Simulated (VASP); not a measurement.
The system is Ba2NF.

```
Ba F N
1.0
     4.10820    0.00000    0.00000
     0.00000    4.10820    0.00000
     0.00000    0.00000    5.59876
Ba F N
2 1 1
Direct
  0.50000 0.50000 0.50000
  0.00000 0.00000 0.00000
  0.50000 0.50000 0.00000
  0.00000 0.00000 0.50000
```

The cell comes from a database or a generator and needn't be the stable form of this composition.

Base run:

```yaml
Program: VASP 6.6.1
Functional: TPSS
Potentials_or_basis: VASP PAW PBE potentials, release 64 (Ba_sv, F, N)
Cutoff: 520 eV
k_mesh: 5 × 5 × 4
Occupations: fermi-dirac, width 0.05 eV
Spin: no spin polarisation
```

Its results: pressure -0.7 GPa.

Task: After a change of settings the same cell gave: pressure -4.6 GPa. Which change was it?
A. functional from TPSS to r2SCAN
B. functional from TPSS to LDA; potentials or basis from VASP PAW PBE potentials, release 64 (Ba_sv, F, N) to VASP PAW LDA potentials, release 64 (Ba_sv, F, N)
C. functional from TPSS to PBEsol
D. functional from TPSS to BLYP

Result: B.

Caveats: the PAW data sets were made with another functional, which shifts forces and pressure a little (some runs).

Runs at the PBE level aren't shown here.

Timing: 10 timed runs behind this (inputs of 4 atoms) needed 2 to 8.6 min of wall time each (median 2.3 min), on one MPI rank of AMD EPYC 7R13 (Zen 3). Among them: PBEsol band structure, 2.1 min; SCAN band structure, 8.6 min. The times give a sense of scale, and aren't a controlled comparison. The hosts were shared with other jobs, which can slow a run.
